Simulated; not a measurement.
CaTi₄Pd₃O₁₂: gradients before and after relaxing the atoms

Start: a measured structure from the Crystallography Open Database (COD).

```cif
data_CaTi4Pd3O12
_symmetry_space_group_name_H-M 'Im-3'
_symmetry_Int_Tables_number 204
_cell_length_a 7.4978
_cell_length_b 7.4978
_cell_length_c 7.4978
_cell_angle_alpha 90.000
_cell_angle_beta 90.000
_cell_angle_gamma 90.000
loop_
_atom_site_label
_atom_site_type_symbol
_atom_site_symmetry_multiplicity
_atom_site_Wyckoff_symbol
_atom_site_fract_x
_atom_site_fract_y
_atom_site_fract_z
Ca Ca 2 a 0.0000 0.0000 0.0000
Ti Ti 8 c 0.2500 0.2500 0.2500
Pd Pd 6 b 0.5000 0.0000 0.0000
O O 24 g 0.2961 0.1859 0.0000
```

One atom of each set is listed; the run and its k-mesh use a cell of 20 atoms with edges of 6.49, 6.49, 6.49 Å.

Level of theory: DFT, PBE, plane waves and PAW, scalar-relativistic, 420 eV cutoff, Γ-centred 4×4×4 k-points, Fermi–Dirac smearing 0.02 eV.

The largest force at the start is 0.59 eV/Å. Relaxing the ions at fixed cell moves them by 0.059 Å at most (atom 11, O) and 0.046 Å rms. End positions:

Ca (0.0000, 0.0000, 0.0000)
Ti (0.2500, 0.2500, 0.2500)
Pd (0.5000, 0.0000, 0.0000)
O (0.2944, 0.1782, 0.0000)

```
site  moved (Å)              first shell before               first shell after  V_zz before (10²¹ V/m²)  η before
  Ti      0.000                   6 O at 1.97 Å                   6 O at 1.98 Å                    -1.44      0.00
  Pd      0.000                   4 O at 2.07 Å                   4 O at 2.04 Å                    -24.6      0.13
   O      0.059  2 Ti at 1.97 Å, 1 Pd at 2.07 Å  2 Ti at 1.98 Å, 1 Pd at 2.04 Å                     5.81      0.55
```

Problem. How do the gradients change?

Solution. 

```tsv
site	V_zz after	η after	change of V_zz
Ti	-2.38	0.00	-0.94
Pd	-21.2	0.07	+3.45
O	5.84	0.67	+0.03
```

The largest change of V_zz is on Pd, from -24.6 to -21.2. In per cent, |V_zz| changes by +65 on Ti, -14 on Pd, +1 on O (all sites that start above 0.5). Sites without a gradient aren't listed.

Without spin–orbit coupling (the program notes it for Pd) the gradients can shift by some per cent, and by up to a factor of two, as the program warns. With these PAW files V_zz is typically within 2 to 3 % of all-electron values, but misses above 10 % occur on Pd.
Before: At this cell the PBE pressure is 5 GPa, so with PBE the cell would grow if it were relaxed. With a gap of 0.5 eV on this mesh, the gradients can still move by some per cent as the k-mesh gets denser.
After: At this cell the principal stresses reach 5 GPa in size with PBE, which can matter for small gradients.

Time and hardware: of two timed runs behind this (inputs of 20 atoms), the shorter needed 22 s of wall time and the longer 65 s, on one thread of Arm Neoverse V1. Launch command: `dft run input.yaml --threads 1 --pin off --max-ram 2560MiB --backend cpu --events-out ev --progress --plain --runs-dir out`. The hosts were shared, and the program was a development build.
